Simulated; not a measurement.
## NbRh: enthalpy against pressure

NbRh, P4/mmm, a = 2.827 Å, c = 3.834 Å. The structure is a COD entry; whether it is the stable form wasn't checked. The program: PBEsol, PAW, 420 eV, Γ-centred 14×14×12 mesh on 2 atoms, Gaussian smearing 0.10 eV; no spin polarisation. Cell and atoms are relaxed at each pressure, and no other structure is tried, so the rows at high pressure may lie past a change of phase. y is the enthalpy over the state at zero pressure; there V0 = 15.326 Å³/atom. The pressures are the targets, met within 0.03 GPa.

| P (GPa) | y (eV/atom) |
| --- | --- |
| -1.0 | -0.0958 |
| 0.0 | 0.0000 |
| 1.0 | 0.0954 |
| 4.0 | 0.3795 |
| 12.0 | 1.1214 |
| 25.0 | 2.2854 |
| 50.0 | ? |
| 90.0 | 7.5698 |

Q: Fit y = c1 P + c2 P² + c3 P³ to the other rows, say what c1 and c2 mean, and predict the missing value.

A: Least squares on the rows shown. y = 0.095528 P − 0.00017900 P² + 5.7916×10⁻⁷ P³. Since dH/dP = V, c1 is V0: 0.095528 eV/GPa × 160.2 = 15.304 Å³ against 15.326; c2 = −V0/(2B0) gives B0 = 267 GPa, where a Birch–Murnaghan fit to the volumes of the same runs (not shown) gives 242 GPa: a cubic over this range folds the higher terms into c2. At P = 50.0 the fit asked for gives 4.4013 eV/atom. The run gave 4.4076 eV/atom, so the fit is 0.0063 eV/atom too low, 0.082 % of the span of the series, against an rms of 0.0001 eV/atom on the fitted rows. With a term in P⁴ added, a fit to the same known rows predicts 4.4113 eV/atom, a smaller miss on the other side. Also, this row ran on the mesh 16×16×12, its neighbour on 14×14×12, which can shift it a little.

The mesh isn't the same in all rows (14×14×12, 16×16×12).

Time and hardware: 8 of the runs behind this (inputs of 2 atoms) took 30 to 46 s of wall time each (median 36 s), on one thread of Arm Neoverse V1 (where recorded). Of these: PBEsol cell relaxation, 46 s. Launch command of the longest: `dft run input.yaml --threads 1 --pin off --max-ram 3072MiB --backend cpu --events-out ev --progress --plain --runs-dir out`. Some hosts were shared with other jobs. The program was a development build.
